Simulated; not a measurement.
**YN: single point with PBE**

YN:

```
Y N
1.0
     0.00000    2.43850    2.43850
     2.43850    0.00000    2.43850
     2.43850    2.43850    0.00000
Y N
1 1
Direct
  0.00000 0.00000 0.00000
  0.50000 0.50000 0.50000
```

- Program: an electronic-structure code
- Task: single point
- Functional: PBE
- Potentials or basis: all-electron LAPW, scalar-relativistic
- Cutoff: 246 eV (chosen from the basis error)
- Basis error allowed: 0.001 eV/atom
- k mesh: 9 × 9 × 9
- Occupations: gaussian, width 0.1 eV
- Spin: no spin polarisation

- Pressure: 3.0 GPa
- Band gap on the k mesh: 0.24 eV, indirect (least direct gap 0.64 eV)

Levels at points of the mesh, in eV from the valence-band top:
| k point | band 15 | band 16 | band 17 | band 18 | band 19 | band 20 | band 21 | band 22 |
| --- | --- | --- | --- | --- | --- | --- | --- | --- |
| (0.00, 0.00, 0.00) | -12.91 | 0.00 | 0.00 | 0.00 | 3.15 | 3.15 | 3.15 | 4.24 |

Run time: 5 s on 1 thread of Arm Neoverse V2, on a shared host, peak memory 0.26 GiB.

Caveat: an odd mesh through Γ misses points on the zone boundary, where band edges often lie.
